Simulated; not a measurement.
# SiO2 (R32): notebook

One crystal, SiO2, is run at these levels: PBEsol+D3(BJ), PBE; tasks: relaxation of cell and atoms, single point.

All numbers are computed with an electronic-structure code; they aren't measurements. Logs are shortened: lines on timing, memory, paths and dates and some standing lists are left out, and cuts for length are marked.

## Step 1: The crystal as given

Symmetry: R32, No. 155, trigonal system. The conventional cell has a = 7.951 Å, b = 7.951 Å, c = 7.850 Å, α = 90.00°, β = 90.00°, γ = 120.00°. Si (site symmetry 2) has 4 O at 1.61 to 1.62 Å as nearest neighbours. O (site symmetry 2) is surrounded by 2 Si at 1.61 Å. O (site symmetry 2) is surrounded by 2 Si at 1.62 Å.

The cell comes from a database or a generator and needn't be the stable form of this composition.

## Step 2: Relaxation of cell and atoms, PBEsol+D3(BJ)

Input file input.yaml:

```yaml
crystal:
  lattice:
    - [3.9755720963, 2.29529762, 2.6165425814]
    - [-3.9755720963, 2.29529762, 2.6165425814]
    - [0.0, -4.59059524, 2.6165425814]
  atoms:
    - { symbol: Si, position: [0.28432908, 0.5, 0.71567092] }
    - { symbol: Si, position: [0.5, 0.71567092, 0.28432908] }
    - { symbol: Si, position: [0.71567092, 0.28432908, 0.5] }
    - { symbol: O, position: [0.333518335, 0.666481665, 0.0] }
    - { symbol: O, position: [0.666481665, 0.0, 0.333518335] }
    - { symbol: O, position: [0.0, 0.333518335, 0.666481665] }
    - { symbol: O, position: [0.69051177, 0.5, 0.30948823] }
    - { symbol: O, position: [0.5, 0.30948823, 0.69051177] }
    - { symbol: O, position: [0.30948823, 0.69051177, 0.5] }
hamiltonian:
  xc: pbesol
  pseudopotentials: { kind: paw }
  dispersion: d3bj
kpoints:
  mp_grid: { grid: [5, 5, 5] }
scf:
  occupations: { method: fermi_dirac, width: 0.05 }
output:
  forces: true
  stress: true
  eigenvalues: true
relax:
  f_tol: 0.01
  max_steps: 40
  cell: { stress_tol: 0.05 }
```

Potentials or basis: built-in PAW.

The run is started by

```sh
> dft run input.yaml --threads 4 --pin off --max-ram 11264MiB --backend cpu --events-out ev --progress --plain --runs-dir out
```

The program printed:

```text
Warning: RAYON_NUM_THREADS=4 ignored (pool sized by the plan → 4); use --threads N
Engine: dft, x86_64-unknown-linux-gnu
Pseudopotentials: kind: paw
Pseudopotential: Si, paw, valence charge 4, recommended cutoff 420 eV (normal), Si.paw
Pseudopotential: O, paw, valence charge 6, recommended cutoff 420 eV (normal), O.paw
Functional definition: PBEsol
  exchange = pbesol_x
  correlation = pbesol_c
Crystal: 9 atoms, lattice volume = 143.258 Å³
Basis set: ecut = 420 eV, 2799 PW (Γ), exchange–correlation on 72×72×72 points (8 copies of the dense FFT grid, shifted against one another)
Bands: 33, of which v1, the nominal top of the filled ones, is band 24 counted from 1 (23 counted from 0)
Symmetry: 6 space group operations
Space group: R32 (ITA 155), of the structure as read, at distance tolerance 5.2e-5 Å
k-points: 19 of 125 (time reversal used)
Non-local potential: Si, projectors of the file, l = 0: 2, l = 1: 2, l = 2: 2
Non-local potential: O, projectors of the file, l = 0: 2, l = 1: 2, l = 2: 1
PAW form: soft (Blöchl's): semilocal exchange-correlation on the pseudo side does not see the compensation charge
PAW frozen core: Si, regenerated for the run's functional, and the local potential with it (the file was generated under x = pbe(κ = 0.804, μ = 0.2195149727645171), c = pbe(β = 0.06672455060314922))
PAW frozen core: O, regenerated for the run's functional, and the local potential with it (the file was generated under x = pbe(κ = 0.804, μ = 0.2195149727645171), c = pbe(β = 0.06672455060314922))
PAW one-centre angular grid: Si, 110 points (default); XC on 64 Gauss nodes
PAW one-centre angular grid: O, 110 points (default); XC on 64 Gauss nodes
Initial density: superposition of atomic densities (neutral atoms: chi_scale 0, normalization atom), corrected by the library's trained network
Initial wavefunctions: pseudopotential atomic-orbital guess
Functional: x = pbesol(κ = 0.804, μ = 0.12345679012345678), c = pbesol(β = 0.046)
SCF iter   1: F=—  HF=-5240.437690 eV  |F-HF|=—  |Δ(HF+E_count)|=         —  Δρ=1.11e-2  dr2=1.33e-1  ethr=1.77e-3  ⟨swp⟩=7.1  Hψ=3468  notcnv=0  defer=21
preconditioner: auto → Resta (q_TF=auto, 2.274 Å⁻¹)  ε∞=2.7  [insulator: Δε(μ)=5.577 eV  Ē_g=16.449 eV  σ=0.050 eV  W_gap=1.00  n_scr=24 (ndim 8)  ℏωp=21.5 eV  f_vac=0.297  D(μ)=0.00/eV (n_scr^D=0)  ε∞_Penn≈2.7]
SCF iter   2: F=—  HF=-5240.400270 eV  |F-HF|=—  |Δ(HF+E_count)|=   3.74e-2  Δρ=1.77e-3  dr2=1.87e-3  ethr=2.77e-4  ⟨swp⟩=2.7  Hψ=1235  notcnv=0  defer=56
SCF iter   3: F=—  HF=-5240.400580 eV  |F-HF|=—  |Δ(HF+E_count)|=   3.10e-4  Δρ=6.97e-4  dr2=4.83e-4  ethr=3.89e-6  ⟨swp⟩=2.0  Hψ=894  notcnv=0  defer=56
SCF iter   4: F=—  HF=-5240.400952 eV  |F-HF|=—  |Δ(HF+E_count)|=   3.72e-4  Δρ=1.27e-4  dr2=2.53e-5  ethr=1.01e-6  ⟨swp⟩=2.8  Hψ=1095  notcnv=0  defer=56
SCF iter   5: F=—  HF=-5240.400683 eV  |F-HF|=—  |Δ(HF+E_count)|=   2.69e-4  Δρ=7.18e-5  dr2=6.21e-6  ethr=5.28e-8  ⟨swp⟩=2.0  Hψ=913  notcnv=0  defer=56
SCF iter   6: F=—  HF=-5240.400683 eV  |F-HF|=—  |Δ(HF+E_count)|=   6.75e-8  Δρ=1.72e-5  dr2=4.90e-7  ethr=1.29e-8  ⟨swp⟩=2.0  Hψ=897  notcnv=0  defer=56
SCF iter   7: F=-5240.400684 eV  HF=-5240.400684 eV  |F-HF|=3.38e-8  |Δ(HF+E_count)|=   3.22e-7  Δρ=3.07e-6  dr2=2.33e-8  ethr=2.08e-10  ⟨swp⟩=11.7  Hψ=3088  notcnv=0
SCF 1 converged in 7 iterations: F = -5240.400684 eV  dr2 = 2.33e-8
relax step   1: F+E_penalty+E_count = -5240.40068368 eV  Δ(F+E_penalty+E_count) = +0.000e0 eV  max|allowed force component| = 2.635e-1 eV/Å  Δτ_max = 0.0000 Å  P = +1.039 GPa  Ω = 143.258 Å³  (7 SCF iters, dr2 threshold 1.00e-7 eV, accepted)
Crystal: 9 atoms, lattice volume = 143.381 Å³
Initial density: handed on by an earlier stage of this run
Initial wavefunctions: those handed on with the density
iter 1 solved again at ethr=1.24e-6 eV; its pass at ethr=3.10e-3 eV (dr2=5.95e-4 eV) is discarded
SCF iter   1: F=—  HF=-5240.405708 eV  |F-HF|=—  |Δ(HF+E_count)|=         —  Δρ=6.86e-4  dr2=5.97e-4  ethr=1.24e-6  ⟨swp⟩=2.6  Hψ=2954  notcnv=0
preconditioner: auto → Resta (q_TF=auto, 2.273 Å⁻¹)  ε∞=2.7  [insulator: Δε(μ)=5.701 eV  Ē_g=16.529 eV  σ=0.050 eV  W_gap=1.00  n_scr=24 (ndim 8)  ℏωp=21.5 eV  f_vac=0.291  D(μ)=0.00/eV (n_scr^D=0)  ε∞_Penn≈2.7]
SCF iter   2: F=—  HF=-5240.405200 eV  |F-HF|=—  |Δ(HF+E_count)|=   5.08e-4  Δρ=2.35e-4  dr2=9.40e-5  ethr=1.24e-6  ⟨swp⟩=2.0  Hψ=938  notcnv=0
SCF iter   3: F=—  HF=-5240.405166 eV  |F-HF|=—  |Δ(HF+E_count)|=   3.42e-5  Δρ=7.97e-5  dr2=9.59e-6  ethr=1.96e-7  ⟨swp⟩=2.3  Hψ=949  notcnv=0
SCF iter   4: F=-5240.405163 eV  HF=-5240.405163 eV  |F-HF|=4.95e-9  |Δ(HF+E_count)|=   2.79e-6  Δρ=2.01e-5  dr2=7.02e-7  ethr=1.87e-9  ⟨swp⟩=6.8  Hψ=3472  notcnv=0
[... 68 lines left out ...]
preconditioner: auto → Resta (q_TF=auto, 2.276 Å⁻¹)  ε∞=2.7  [insulator: Δε(μ)=5.654 eV  Ē_g=16.502 eV  σ=0.050 eV  W_gap=1.00  n_scr=24 (ndim 8)  ℏωp=21.6 eV  f_vac=0.285  D(μ)=0.00/eV (n_scr^D=0)  ε∞_Penn≈2.7]
SCF iter   2: F=—  HF=-5240.412487 eV  |F-HF|=—  |Δ(HF+E_count)|=   2.75e-4  Δρ=3.88e-6  dr2=6.91e-9  ethr=3.67e-11  ⟨swp⟩=3.3  Hψ=1540  notcnv=0
SCF iter   3: F=—  HF=-5240.412487 eV  |F-HF|=—  |Δ(HF+E_count)|=   4.36e-9  Δρ=1.92e-6  dr2=9.43e-10  ethr=1.44e-11  ⟨swp⟩=2.0  Hψ=948  notcnv=0
SCF iter   4: F=—  HF=-5240.412487 eV  |F-HF|=—  |Δ(HF+E_count)|=   2.47e-9  Δρ=4.72e-7  dr2=1.21e-10  ethr=1.96e-12  ⟨swp⟩=2.6  Hψ=1159  notcnv=0
SCF iter   5: F=-5240.412487 eV  HF=-5240.412487 eV  |F-HF|=9.09e-12  |Δ(HF+E_count)|=  1.43e-10  Δρ=1.50e-7  dr2=2.76e-11  ethr=1.00e-12  ⟨swp⟩=6.4  Hψ=2405  notcnv=0
SCF 9 converged in 5 iterations: F = -5240.412487 eV  dr2 = 2.76e-11
relax step   9: F+E_penalty+E_count = -5240.41248713 eV  Δ(F+E_penalty+E_count) = +3.548e-4 eV  max|allowed force component| = 2.421e-4 eV/Å  Δτ_max = 0.0000 Å  P = -0.005 GPa  Ω = 142.393 Å³  stress off target by 7.24e-3 GPa  SCF on the basis re-selected at this cell (its energy is not comparable with the rows above)  (5 SCF iters)
basis re-selected at this cell: Δ(F+E_penalty+E_count) = +3.548e-4 eV, ΔP = -0.002 GPa vs the last step (what re-selecting the basis moved, of the pressure what is left beyond the Pulay correction that the steps carried, after the strain that the cell walked since its last selection, with what the two solves' SCF thresholds leave and, on support functions, any second-order correction that the steps lacked; it is no measure of the basis error at this ecutwfc). This SCF's stress stands 7.24e-3 GPa from its target on what of the cell is left free (relax.cell.stress_tol is 5.00e-2 GPa) and its largest allowed force component is 2.42e-4 eV/Å (relax.f_tol is 1.00e-2 eV/Å): within both
SCF converged after 5 iterations
Free energy (F): -5240.412487 eV
Harris-Foulkes:  -5240.412487 eV  (|F-HF|=9.09e-12)
Internal energy: -5240.412487 eV  (E = F + TS)
E sigma→0 (E₀):  -5240.412487 eV
Fermi energy:    3.231676 eV
--- Per-component energies (eV) ---
  E_band       = -308.016740
  E_kinetic    = 1203.023654
  E_local      = -3790.710107  (includes V_loc(G=0)·N_el)
  E_nonlocal   = 363.221462
  E_hartree    = 1425.949423
  E_xc         = -604.849361
  E_vxc        = -706.165867  (∫ρ·V_xc dr)
  E_paw        = -2417.464154  (= ΣΔE_a)
  E_vpaw       = -229.300073  (= ΣTr[D̂ρ^β])
  E_aug_tail   = 0.015442  (compensation charges beyond the density's cutoff)
  E_ewald      = -1419.124885
  E_disp       = -0.780370  (pairwise vdW)
  E_core_change = 0.306409  (= ΣΔE_core)
  E_smearing   = -0.000000  (= −TS)
  E_closure    = 0.000000  (closes the sum)
  Σ components = -5240.412487   (vs F -5240.412487, Δ=0.00e0)
--- Forces (eV/Å), atoms counted from 1 ---
  atom   1  Si     0.00003657     0.00006334     0.00000000
  atom   2  Si     0.00003657    -0.00006334    -0.00000000
  atom   3  Si    -0.00007314     0.00000000     0.00000000
  atom   4  O     -0.00005100    -0.00000000    -0.00000000
  atom   5  O      0.00002550     0.00004417    -0.00000000
  atom   6  O      0.00002550    -0.00004417     0.00000000
  atom   7  O      0.00012107     0.00020970    -0.00000000
  atom   8  O      0.00012107    -0.00020970     0.00000000
  atom   9  O     -0.00024214     0.00000000     0.00000000
  max |Σ_I F_I| component: 6.20e-17 eV/Å
--- Stress (GPa, compression-positive) ---
       -0.007244      -0.000000      -0.000000
       -0.000000      -0.007244       0.000000
       -0.000000       0.000000      -0.000448
  P = ⅓ Tr σ = -0.0050 GPa (-0.050 kbar)
--- Band table (eV; the first three rows and the last of 19) ---
  k-point 0: bands = ["-18.9427", "-17.3746", "-17.3746", "-16.9200", "-16.7782", "-16.7782", "-7.9320", "-7.9320", "-5.3226", "-4.5527", "-4.5527", "-4.1663", "-3.4531", "-2.2998", "-2.2998", "-1.4646", "-1.3955", "-1.3955", "-1.3645", "-0.5716", "-0.5716", "-0.0320", "-0.0320", "0.3460", "6.0002", "9.5382", "9.5457", "9.6743", "9.6743", "10.4724", "10.4724", "11.3335", "11.3586"]
  k-point 1: bands = ["-18.8749", "-17.6542", "-17.1988", "-16.9032", "-16.8133", "-16.7450", "-8.2419", "-7.4198", "-5.3127", "-4.6810", "-4.5021", "-4.2266", "-3.4323", "-2.3431", "-2.2011", "-1.6791", "-1.4047", "-1.3826", "-1.2933", "-0.6198", "-0.5548", "-0.2660", "0.1033", "0.2581", "6.3727", "9.1670", "9.4795", "9.8349", "9.9592", "10.4345", "10.7682", "11.2396", "11.3885"]
  k-point 2: bands = ["-18.7290", "-17.9298", "-17.1297", "-16.8566", "-16.8264", "-16.7517", "-8.3774", "-6.8710", "-5.3383", "-4.8581", "-4.4868", "-4.3375", "-3.4043", "-2.3778", "-2.0787", "-1.9649", "-1.3599", "-1.3133", "-1.2701", "-0.7230", "-0.5965", "-0.4718", "0.0571", "0.2597", "7.2566", "8.5074", "9.1297", "9.8708", "10.4449", "10.6878", "11.2264", "11.3274", "11.4857"]
  k-point 18: bands = ["-18.3017", "-17.9554", "-17.7452", "-16.8567", "-16.7739", "-16.7543", "-7.3684", "-6.5569", "-5.9352", "-5.1227", "-4.5711", "-4.3980", "-3.3855", "-2.4949", "-2.0453", "-2.0191", "-1.7195", "-1.0335", "-0.9077", "-0.7289", "-0.7036", "-0.5842", "-0.4126", "-0.2849", "8.7481", "9.1902", "9.6999", "9.8766", "10.4381", "10.6048", "10.8578", "11.5409", "12.1230"]
--- Relaxed structure (7 steps of the walk, 7 accepted, 2 SCFs on fresh bases) ---
  F+E_penalty+E_count = -5240.41248713 eV   max|allowed force component| = 2.421e-4 eV/Å   (the final SCF, on the basis selected at the relaxed cell)
  cell:  # Å, volume = 142.3930 Å³
    - [3.958070214406539, 2.285192903759055, 2.623801585297413]
    - [-3.958070214406539, 2.285192903759055, 2.623801585297413]
    - [-1.4957984823693645e-18, -4.57038580751811, 2.623801585297413]
  atoms:
    - { symbol: Si, position: [0.28377888129244144, 0.49999999999999983, 0.7162211187075582] }
    - { symbol: Si, position: [0.49999999999999983, 0.7162211187075582, 0.2837788812924415] }
    - { symbol: Si, position: [0.7162211187075582, 0.28377888129244144, 0.49999999999999983] }
    - { symbol: O, position: [0.33029462308708335, 0.6697053769129164, 0.0] }
    - { symbol: O, position: [0.6697053769129167, -5.551115123125783e-17, 0.3302946230870833] }
    - { symbol: O, position: [-1.1102230246251565e-16, 0.33029462308708335, 0.6697053769129165] }
    - { symbol: O, position: [0.6932125128046364, 0.4999999999999998, 0.3067874871953632] }
    - { symbol: O, position: [0.4999999999999999, 0.30678748719536325, 0.6932125128046364] }
    - { symbol: O, position: [0.3067874871953632, 0.6932125128046365, 0.4999999999999999] }
```

Wall time 15 s (4 threads of Intel Xeon Platinum 8375C at 2.90GHz (Ice Lake), shared host); peak memory 0.53 GiB.

What came out:

| Quantity | Value |
| --- | --- |
| Free energy | -5240.4125 eV |
| Relaxed volume | 15.82 Å³/atom |
| Relaxed cell | a = 5.270 Å, b = 5.270 Å, c = 5.270 Å, α = 97.36°, β = 97.36°, γ = 97.36° |
| Space group after relaxing (to 0.05 Å) | R32 (No. 155) |
| Energy gained by relaxing | 1.3 meV/atom |
| Ionic steps | 9 |
| Pressure after relaxing | 0.0 GPa |
| Band gap on the k mesh | 5.65 eV, direct |

The path:
| step | energy change (eV) | largest force (eV/Å) | volume (Å³) |
| --- | --- | --- | --- |
| 1 | 0.0000 | 0.2635 | 143.26 |
| 2 | -0.0045 | 0.1884 | 143.38 |
| 3 | -0.0123 | 0.0316 | 142.94 |
| 4 | -0.0146 | 0.0360 | 142.35 |
| 5 | -0.0142 | 0.0140 | 142.50 |
| 6 | -0.0142 | 0.0018 | 142.50 |
| 7 | -0.0118 | 0.0021 | 142.50 |
| 8 | -0.0122 | 0.0003 | 142.39 |
| 9 | -0.0118 | 0.0002 | 142.39 |

Final structure:
```cif
data_structure
_symmetry_space_group_name_H-M 'P 1'
_symmetry_Int_Tables_number 1
_cell_length_a 5.2700
_cell_length_b 5.2700
_cell_length_c 5.2700
_cell_angle_alpha 97.364
_cell_angle_beta 97.364
_cell_angle_gamma 97.364
_cell_volume 142.39
loop_
_atom_site_label
_atom_site_type_symbol
_atom_site_fract_x
_atom_site_fract_y
_atom_site_fract_z
_atom_site_occupancy
Si1 Si 0.28378 0.50000 0.71622 1
Si2 Si 0.50000 0.71622 0.28378 1
Si3 Si 0.71622 0.28378 0.50000 1
O1 O 0.33029 0.66971 0.00000 1
O2 O 0.66971 0.00000 0.33029 1
O3 O 0.00000 0.33029 0.66971 1
O4 O 0.69321 0.50000 0.30679 1
O5 O 0.50000 0.30679 0.69321 1
O6 O 0.30679 0.69321 0.50000 1
```

Caveat: odd divisions of the mesh miss points on the zone boundary, where band edges often lie, so the gap on the mesh can be too wide; the plane-wave basis is chosen anew once the cell has moved, so the energies of steps on either side of that aren't comparable; the pressure holds a Pulay correction of +0.5 GPa for the finite cutoff; the PAW data sets come from PBE, with cores solved anew for the run's functional, which leaves a small shift of forces and pressure. PBEsol gaps usually lie below the measured ones, often by a third to a half.

## Step 3: Single point, PBE

input.yaml: that of step 2 with these lines changed.

```diff
@@ -16,5 +16,4 @@
 hamiltonian:
-  xc: pbesol
+  xc: pbe
   pseudopotentials: { kind: paw }
-  dispersion: d3bj
 kpoints:
@@ -23,2 +22,4 @@
   occupations: { method: fermi_dirac, width: 0.05 }
+basis:
+  ecutwfc: "250 eV"
 output:
@@ -27,5 +28 @@
   eigenvalues: true
-relax:
-  f_tol: 0.01
-  max_steps: 40
-  cell: { stress_tol: 0.05 }
```

Potentials or basis: built-in PAW.

The run is started by

```sh
> dft run input.yaml --threads 4 --pin off --max-ram 11264MiB --backend cpu --events-out ev --progress --plain --runs-dir out
```

Wall time 0.86 s (4 threads of Intel Xeon Platinum 8375C at 2.90GHz (Ice Lake), shared host); peak memory 0.4 GiB.

The run converged. Its results:

```
Free energy            : -5310.5842 eV
Pressure               : 6.3 GPa
Largest force          : 0.770 eV/Å
Band gap on the k mesh : 5.59 eV, indirect (least direct gap 5.60 eV)
```

Forces in eV/Å, atoms in the order of the input:
```
Si   0.095  0.165  0.000
Si   0.095 -0.165  0.000
Si  -0.190  0.000  0.000
O   -0.505  0.000  0.000
O    0.253  0.438  0.000
O    0.253 -0.438  0.000
O    0.385  0.666  0.000
O    0.385 -0.666  0.000
O   -0.770  0.000  0.000
```

Levels at points of the mesh, in eV from the valence-band top:
| k point | band 22 | band 23 | band 24 | band 25 | band 26 | band 27 |
| --- | --- | --- | --- | --- | --- | --- |
| (0.00, 0.00, 0.00) | -0.30 | -0.30 | -0.01 | 5.59 | 9.32 | 9.37 |

Caveat: odd divisions of the mesh miss points on the zone boundary, where band edges often lie, so the gap on the mesh can be too wide; the pressure holds a Pulay correction of +57.9 GPa for the finite cutoff; the cutoff lies under the one recommended for these potentials.

## Step 4: Single point, PBE

input.yaml: that of step 3 with these lines changed.

```diff
@@ -19,7 +19,5 @@
 kpoints:
-  mp_grid: { grid: [5, 5, 5] }
+  mp_grid: { grid: [3, 3, 3] }
 scf:
   occupations: { method: fermi_dirac, width: 0.05 }
-basis:
-  ecutwfc: "250 eV"
 output:
```

The run is started by

```sh
> dft run input.yaml --threads 4 --pin off --max-ram 11264MiB --backend cpu --events-out ev --progress --plain --runs-dir out
```

Wall time 0.62 s (4 threads of Intel Xeon Platinum 8375C at 2.90GHz (Ice Lake), shared host); peak memory 0.43 GiB.

The run converged. Its results:

```
Free energy            : -5322.0132 eV
Pressure               : 4.1 GPa
Largest force          : 0.421 eV/Å
Band gap on the k mesh : 5.73 eV, direct
```

Forces in eV/Å, atoms in the order of the input:
```
Si   0.083  0.143  0.000
Si   0.083 -0.143  0.000
Si  -0.166  0.000  0.000
O   -0.310  0.000  0.000
O    0.155  0.268  0.000
O    0.155 -0.268  0.000
O    0.211  0.365  0.000
O    0.211 -0.365  0.000
O   -0.421  0.000  0.000
```

Stress tensor (GPa, compression positive):
```
3.99 0.00 0.00
0.00 3.99 0.00
0.00 0.00 4.21
```

Levels at points of the mesh, in eV from the valence-band top:
```
           k point  band 21  band 22  band 23  band 24  band 25  band 26  band 27  band 28
(0.00, 0.00, 0.00)    -0.80    -0.33    -0.33     0.00     5.73     9.34     9.37     9.52
```

Caveat: odd divisions of the mesh miss points on the zone boundary, where band edges often lie, so the gap on the mesh can be too wide; the pressure holds a Pulay correction of +0.5 GPa for the finite cutoff.

## Step 5: The runs side by side

```csv
task,level,cell,k mesh,cutoff (eV),gap on the mesh (eV),pressure (GPa),largest force (eV/Å)
relaxation of cell and atoms,PBEsol+D3(BJ),relaxed,5 × 5 × 5,420,5.65,0.0,-
single point,PBE,as given,5 × 5 × 5,250,5.59,6.3,0.77
single point,PBE,as given,3 × 3 × 3,420,5.73,4.1,0.42
```

Alike in all rows: potentials or basis built-in PAW; no spin polarisation; smearing fermi-dirac 0.05 eV.

Caveats: odd divisions of the mesh miss points on the zone boundary, where band edges often lie, so the gap on the mesh can be too wide; the plane-wave basis is chosen anew once the cell has moved, so the energies of steps on either side of that aren't comparable (some runs); the PAW data sets come from PBE, with cores solved anew for the run's functional, which leaves a small shift of forces and pressure (some runs); the pressure holds a Pulay correction of +57.9 GPa for the finite cutoff (some runs); the cutoff lies under the one recommended for these potentials (some runs).

Absolute energies hang on the potentials; compare differences alone.
